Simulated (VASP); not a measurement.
# Cr (P6_3/mmc) in VASP: a series of runs

The runs below take Cr through single point, with PBEsol.

Program: VASP 6.6.1. These are calculated values, not measurements. Logs are shortened: lines on timing, memory, paths and dates and some standing lists are left out, and cuts for length are marked.

### Step 1. Starting point

The structure is hexagonal, space group P6_3/mmc (No. 194). Conventional cell: a = 2.714 Å, b = 2.714 Å, c = 4.410 Å, α = 90.00°, β = 90.00°, γ = 120.00°. Around Cr (site symmetry -6m2) lie 12 Cr at 2.71 Å.

This isn't the form of Cr at room conditions, which is bcc.

### Step 2. Single point, PBEsol, collinear spin, ferromagnetic start

File INCAR:

```
SYSTEM = Cr
ADDGRID = .FALSE.
ALGO = Normal
EDIFF = 1E-6
ENCUT = 300
GGA = PS
ISIF = 2
ISMEAR = 1
ISPIN = 2
LASPH = .TRUE.
LCHARG = .FALSE.
LMAXMIX = 4
LORBIT = 11
LREAL = .FALSE.
LWAVE = .FALSE.
MAGMOM = 3 3
NELM = 100
PREC = Accurate
SIGMA = 0.1
```

File KPOINTS:

```
k-points
0
G
  10 10 6
  0 0 0
```

File POSCAR:

```
Cr
1.0
    2.7140000000      0.0000000000      0.0000000000
   -1.3570000000      2.3503929459      0.0000000000
    0.0000000000      0.0000000000      4.4100000000
Cr
2
Direct
    0.6666666667      0.3333333333      0.7500000000
    0.3333333333      0.6666666667      0.2500000000
```

Potentials or basis: VASP PAW PBE potentials, release 64 (Cr_pv).

The run is started by

```bash
> cat potpaw_PBE.64/Cr_pv/POTCAR > POTCAR
> mpirun -np 1 vasp_std > vasp.out
```

OUTCAR:

```text
SYSTEM = Cr
   EDIFF = 1E-6
   ENCUT = 300
   GGA = PS
   ISIF = 2
   ISMEAR = 1
   ISPIN = 2
   LASPH = .TRUE.
   LORBIT = 11
   LREAL = .FALSE.
   NELM = 100
   PREC = Accurate

 Found     56 irreducible k-points:

 Following reciprocal coordinates:
            Coordinates               Weight
  0.000000  0.000000  0.000000      1.000000
  0.100000  0.000000  0.000000      6.000000
  0.200000  0.000000  0.000000      6.000000
  0.300000 -0.000000  0.000000      6.000000
  0.400000  0.000000  0.000000      6.000000
  0.500000  0.000000  0.000000      3.000000
   k-points           NKPTS =     56   k-points in BZ     NKDIM =     56   number of bands    NBANDS=     19
   number of dos      NEDOS =    301   number of ions     NIONS =      2
   total plane-waves  NPLWV =   7168
   dimension x,y,z NGX =    16 NGY =   16 NGZ =   28
   dimension x,y,z NGXF=    32 NGYF=   32 NGZF=   56
   ions per type =               2
   NGX,Y,Z   is equivalent  to a cutoff of   9.80,  9.80, 10.56 a.u.
   NGXF,Y,Z  is equivalent  to a cutoff of  19.60, 19.60, 21.11 a.u.
 SYSTEM =  Cr
   PREC   = accura    normal or accurate (medium, high low for compatibility)
   ISTART =      0    job   : 0-new  1-cont  2-samecut
   ICHARG =      2    charge: 1-file 2-atom 10-const
   ISPIN  =      2    spin polarized calculation?
   LNONCOLLINEAR =      F non collinear calculations
   LSORBIT =      F    spin-orbit coupling
   LASPH  =      T    aspherical Exc in radial PAW
   ENCUT  =  300.0 eV  22.05 Ry    4.70 a.u.   3.83  3.83  6.23*2*pi/ulx,y,z
   NELM   =    100;   NELMIN=  2; NELMDL= -5     # of ELM steps
   EDIFF  = 0.1E-05   stopping-criterion for ELM
   LREAL  =      F    real-space projection
   EDIFFG = 0.1E-04   stopping-criterion for IOM
   NSW    =      0    number of steps for IOM
   IBRION =     -1    ionic relax: 0-MD 1-quasi-New 2-CG
   NFREE  =      0    steps in history (QN), initial steepest desc. (CG)
   ISIF   =      2    stress and relaxation
   ISYM   =      2    0-nonsym 1-usesym 2-fastsym
   POTIM  = 0.5000    time-step for ionic-motion
   TEBEG  =    0.0;   TEEND  =   0.0 temperature during run
   PSTRESS=    0.0 pullay stress
   NELECT =      24.0000    total number of electrons
   NUPDOWN=      -1.0000    fix difference up-down
   EMIN   =  10.00;   EMAX   =-10.00  energy-range for DOS
   EFERMI =   0.00;   METHOD = LEGACY
   ISMEAR =     1;   SIGMA  =   0.10  broadening in eV -4-tet -1-fermi 0-gaus
   EFERMI_NEDOS =   21; number of points for ismear=-14 and -15
   IALGO  =     38    algorithm
   IMIX   =      4    mixing-type and parameters
     AMIX     =   0.40;   BMIX     =  1.00
     AMIX_MAG =   1.60;   BMIX_MAG =  1.00
  volume/ion in A,a.u.               =      14.07        94.92
  Fermi-wavevector in a.u.,A,eV,Ry     =   1.552681  2.934142 32.801180  2.410819
  Thomas-Fermi vector in A             =   2.657021
   LORBIT       =     11    0 simple, 1 ext, 2 COOP (PROOUT), +10 PAW based schemes
   GGA     = PS    functional components
   LHFCALC =     F    Hartree Fock is set to
   AEXX    =    0.0000 exact exchange contribution
   IVDW    =     0    specifies the selected vdW correction
   LEPSILON=     F    determine dielectric tensor
   LRPA    =     F    only Hartree local field effects (RPA)
 spin polarized calculation
 Methfessel and Paxton  Order N= 1 SIGMA  =   0.10
  energy-cutoff  :      300.00
  volume of cell :       28.13
 maximum number of plane-waves:       340
 NGX is ok and might be reduce to    16
   NGX =  7   NGY =  7   NGZ = 13

 number of electron      23.9999996 magnetization       1.6632133

 Free energy of the ion-electron system (eV)
  ---------------------------------------------------
  ext. energy  EPLUGINS =         0.00000000
  ---------------------------------------------------
  free energy    TOTEN  =       -18.91654804 eV

  energy without entropy =      -18.91848377  energy(sigma->0) =      -18.91719328

 E-fermi :   8.1255     XC(G=0): -12.6968

 val. band max:        8.1232644256   @ k =   0.0000   0.0000   0.0000
 cond. band min:       8.1287616097   @ k =   0.0000   0.0000   0.1667
 fundamental gap:      0.0054971841
 Fermi energy:         8.1254638194

 spin component 1

 k-point     1 :       0.0000    0.0000    0.0000
  band No.  band energies     occupation
      1     -35.1497      1.00000
      2     -34.8076      1.00000
      3     -34.8076      1.00000
      4     -34.7403      1.00000
      5     -34.7403      1.00000
      6     -34.6586      1.00000
[... 11 lines left out ...]
     18       9.5471     -0.00000
     19      15.0301      0.00000

 k-point     2 :       0.1000    0.0000    0.0000
  band No.  band energies     occupation
      1     -35.1340      1.00000
      2     -34.8419      1.00000
      3     -34.8184      1.00000
      4     -34.7763      1.00000
      5     -34.7460      1.00000
      6     -34.6654      1.00000
[... 11 lines left out ...]
     18      10.6813      0.00000
     19      15.0298      0.00000

 k-point     3 :       0.2000    0.0000    0.0000
  band No.  band energies     occupation
      1     -35.0914      1.00000
      2     -34.9331      1.00000
      3     -34.8683      1.00000
      4     -34.8466      1.00000
      5     -34.7614      1.00000
      6     -34.6842      1.00000
[... 11 lines left out ...]
     18      12.3972      0.00000
     19      15.0215      0.00000

 k-point     4 :       0.3000   -0.0000    0.0000
  band No.  band energies     occupation
      1     -35.0460      1.00000
      2     -35.0297      1.00000
      3     -34.9779      1.00000
      4     -34.8799      1.00000
      5     -34.7809      1.00000
      6     -34.7150      1.00000
[... 11 lines left out ...]
     18      14.2952      0.00000
     19      15.0279      0.00000

 k-point     5 :       0.4000    0.0000    0.0000
  band No.  band energies     occupation
      1     -35.1395      1.00000
      2     -35.0641      1.00000
      3     -34.9666      1.00000
      4     -34.9060      1.00000
      5     -34.7978      1.00000
      6     -34.7534      1.00000
[... 11 lines left out ...]
     18      14.3647      0.00000
     19      15.0403      0.00000

 k-point     6 :       0.5000    0.0000    0.0000
  band No.  band energies     occupation
      1     -35.1752      1.00000
      2     -35.0966      1.00000
      3     -34.9343      1.00000
      4     -34.9154      1.00000
      5     -34.8042      1.00000
      6     -34.7763      1.00000
[... 11 lines left out ...]
     18      12.6559      0.00000
     19      15.0382      0.00000

 [... further k-points ...]

 spin component 2

 k-point     1 :       0.0000    0.0000    0.0000
  band No.  band energies     occupation
      1     -34.4397      1.00000
      2     -34.0116      1.00000
      3     -34.0116      1.00000
      4     -33.9432      1.00000
      5     -33.9432      1.00000
      6     -33.9389      1.00000
[... 11 lines left out ...]
     18      10.3253      0.00000
     19      15.9238      0.00000

 k-point     2 :       0.1000    0.0000    0.0000
  band No.  band energies     occupation
      1     -34.4237      1.00000
      2     -34.0467      1.00000
      3     -34.0227      1.00000
      4     -33.9800      1.00000
      5     -33.9489      1.00000
      6     -33.9457      1.00000
[... 11 lines left out ...]
     18      11.2989      0.00000
     19      15.9239      0.00000

 k-point     3 :       0.2000    0.0000    0.0000
  band No.  band energies     occupation
      1     -34.3800      1.00000
      2     -34.1400      1.00000
      3     -34.0741      1.00000
      4     -34.0514      1.00000
      5     -33.9648      1.00000
      6     -33.9646      1.00000
[... 11 lines left out ...]
     18      12.9478      0.00000
     19      15.9444      0.00000

 k-point     4 :       0.3000   -0.0000    0.0000
  band No.  band energies     occupation
      1     -34.3171      1.00000
      2     -34.2556      1.00000
      3     -34.1860      1.00000
      4     -34.0855      1.00000
      5     -33.9961      1.00000
      6     -33.9844      1.00000
[... 11 lines left out ...]
     18      14.8025      0.00000
     19      15.9832      0.00000

 k-point     5 :       0.4000    0.0000    0.0000
  band No.  band energies     occupation
      1     -34.3513      1.00000
      2     -34.2740      1.00000
      3     -34.2526      1.00000
      4     -34.1121      1.00000
      5     -34.0352      1.00000
      6     -34.0016      1.00000
[... 11 lines left out ...]
     18      14.8474      0.00000
     19      16.1087      0.00000

 k-point     6 :       0.5000    0.0000    0.0000
  band No.  band energies     occupation
      1     -34.3878      1.00000
      2     -34.3070      1.00000
      3     -34.2196      1.00000
      4     -34.1216      1.00000
      5     -34.0586      1.00000
      6     -34.0082      1.00000
[... 11 lines left out ...]
     18      13.1969      0.00000
     19      16.1068      0.00000

 [... further k-points ...]

------------------------ aborting loop because EDIFF is reached ----------------------------------------

  FORCE on cell =-STRESS in cart. coord.  units (eV):
  Direction    XX          YY          ZZ          XY          YZ          ZX
  --------------------------------------------------------------------------------------
  -------------------------------------------------------------------------------------
  Total       -6.1341659     -6.1341659     -5.1964550     -0.0000000     -0.0000000      0.0000000
  in kB     -349.3632289   -349.3632289   -295.9571576     -0.0000000     -0.0000000      0.0000000
  external PRESSURE =    -331.5612051 kB  Pullay stress =       0.0000000 kB

 VOLUME and BASIS-vectors are now :
 -----------------------------------------------------------------------------
  energy-cutoff  :      300.00
  volume of cell :       28.13
      direct lattice vectors                 reciprocal lattice vectors
     2.714000000  0.000000000  0.000000000     0.368459838  0.212730387  0.000000000
    -1.357000000  2.350392946  0.000000000     0.000000000  0.425460773  0.000000000
     0.000000000  0.000000000  4.410000000     0.000000000  0.000000000  0.226757370

 POSITION                                       TOTAL-FORCE (eV/Angst)
 -----------------------------------------------------------------------------------
      1.35700      0.78346      3.30750         0.000000     -0.000000      0.000000
     -0.00000      1.56693      1.10250        -0.000000      0.000000      0.000000
 -----------------------------------------------------------------------------------
    total drift:                               -0.000000      0.000000     -0.000000

  FREE ENERGIE OF THE ION-ELECTRON SYSTEM (eV)
  ---------------------------------------------------
  free  energy   TOTEN  =       -18.9165480406 eV

  energy  without entropy=      -18.9184837673  energy(sigma->0) =      -18.91719328

 total charge

# of ion       s       p       d       tot
------------------------------------------
    1        0.376   6.284   4.047  10.707
    2        0.376   6.284   4.047  10.707
--------------------------------------------------
tot          0.752  12.568   8.094  21.414

 magnetization (x)

# of ion       s       p       d       tot
------------------------------------------
    1        0.001   0.020   0.752   0.772
    2        0.001   0.020   0.752   0.772
--------------------------------------------------
tot          0.001   0.039   1.504   1.544
```

Wall time 20 s (1 thread of Intel Xeon Platinum 8488C (Sapphire Rapids), shared host); peak memory 0.13 GiB.

The run converged, but some of its settings lie outside the range that counts as converged, so its numbers aren't taken as properties of the crystal.

Results:

```yaml
Free_energy: -18.9165 eV
Band_gap_on_the_k_mesh: none (metal or under the smearing width)
Net_moment: 1.66 μB per cell
Site_moments: Cr +0.77 μB
Valence_electrons_inside_the_program's_atomic_spheres: Cr 10.71
```

Caveat: the cutoff is under 1.25 times the usual one of these potentials, so pressure, stress and relaxed cells hold a basis-set (Pulay) error; the pressure on the cell as given is tens of GPa; the PAW data sets were made with another functional, which shifts forces and pressure a little.

### Step 3. Single point, PBEsol, collinear spin, ferromagnetic start

Changes to INCAR since step 2:

```diff
@@ -4,3 +4,3 @@
 EDIFF = 1E-6
-ENCUT = 300
+ENCUT = 350
 GGA = PS
```

KPOINTS is that of step 2.

POSCAR is that of step 2.

Potentials or basis: VASP PAW PBE potentials, release 64 (Cr_pv).

The run is started by

```bash
> cat potpaw_PBE.64/Cr_pv/POTCAR > POTCAR
> mpirun -np 1 vasp_std > vasp.out
```

OUTCAR:

```text
SYSTEM = Cr
   EDIFF = 1E-6
   ENCUT = 350
   GGA = PS
   ISIF = 2
   ISMEAR = 1
   ISPIN = 2
   LASPH = .TRUE.
   LORBIT = 11
   LREAL = .FALSE.
   NELM = 100
   PREC = Accurate

 Found     56 irreducible k-points:

 Following reciprocal coordinates:
            Coordinates               Weight
  0.000000  0.000000  0.000000      1.000000
  0.100000  0.000000  0.000000      6.000000
  0.200000  0.000000  0.000000      6.000000
  0.300000 -0.000000  0.000000      6.000000
  0.400000  0.000000  0.000000      6.000000
  0.500000  0.000000  0.000000      3.000000
   k-points           NKPTS =     56   k-points in BZ     NKDIM =     56   number of bands    NBANDS=     19
[... 357 lines left out ...]
 -----------------------------------------------------------------------------
  energy-cutoff  :      350.00
  volume of cell :       28.13
      direct lattice vectors                 reciprocal lattice vectors
     2.714000000  0.000000000  0.000000000     0.368459838  0.212730387  0.000000000
    -1.357000000  2.350392946  0.000000000     0.000000000  0.425460773  0.000000000
     0.000000000  0.000000000  4.410000000     0.000000000  0.000000000  0.226757370

 POSITION                                       TOTAL-FORCE (eV/Angst)
 -----------------------------------------------------------------------------------
      1.35700      0.78346      3.30750        -0.000000      0.000000      0.000000
     -0.00000      1.56693      1.10250         0.000000      0.000000      0.000000
 -----------------------------------------------------------------------------------
    total drift:                               -0.000000      0.000000     -0.000000

  FREE ENERGIE OF THE ION-ELECTRON SYSTEM (eV)
  ---------------------------------------------------
  free  energy   TOTEN  =       -18.9116245467 eV

  energy  without entropy=      -18.9135627735  energy(sigma->0) =      -18.91227062

 total charge

# of ion       s       p       d       tot
------------------------------------------
    1        0.376   6.282   4.049  10.707
    2        0.376   6.282   4.049  10.707
--------------------------------------------------
tot          0.752  12.565   8.097  21.414

 magnetization (x)

# of ion       s       p       d       tot
------------------------------------------
    1        0.001   0.020   0.751   0.771
    2        0.001   0.020   0.751   0.771
--------------------------------------------------
tot          0.001   0.039   1.502   1.543
```

Wall time 25 s (1 thread of Intel Xeon Platinum 8488C (Sapphire Rapids), shared host); peak memory 0.14 GiB.

The run converged, but some of its settings lie outside the range that counts as converged, so its numbers aren't taken as properties of the crystal.

Results:

```
Free energy                                           : -18.9116 eV
Pressure                                              : -32.9 GPa
Band gap on the k mesh                                : none (metal or under the smearing width)
Net moment                                            : 1.66 μB per cell
Site moments                                          : Cr +0.77 μB
Valence electrons inside the program's atomic spheres : Cr 10.71
```

Caveat: the pressure on the cell as given is tens of GPa; the PAW data sets were made with another functional, which shifts forces and pressure a little.

### Step 4. Single point, PBEsol, collinear spin, ferromagnetic start

Changes to INCAR since step 3:

```diff
@@ -4,3 +4,3 @@
 EDIFF = 1E-6
-ENCUT = 350
+ENCUT = 250
 GGA = PS
```

File KPOINTS:

```
k-points
0
G
  12 12 7
  0 0 0
```

POSCAR is that of step 3.

The run is started by

```bash
> cat potpaw_PBE.64/Cr_pv/POTCAR > POTCAR
> mpirun -np 1 vasp_std > vasp.out
```

It took 18 s on 1 thread of Intel Xeon Platinum 8488C (Sapphire Rapids), shared host; peak memory 0.13 GiB.

The run converged, but a check on its numbers failed (symmetry, net force, bounds or a known fault of this set-up), so they aren't taken as properties of the crystal.

Caveat: the cutoff lies under the usual one of these potentials, so the numbers hold a large basis-set error; the pressure on the cell as given is tens of GPa; the PAW data sets were made with another functional, which shifts forces and pressure a little.

[end of part 1 of 2]
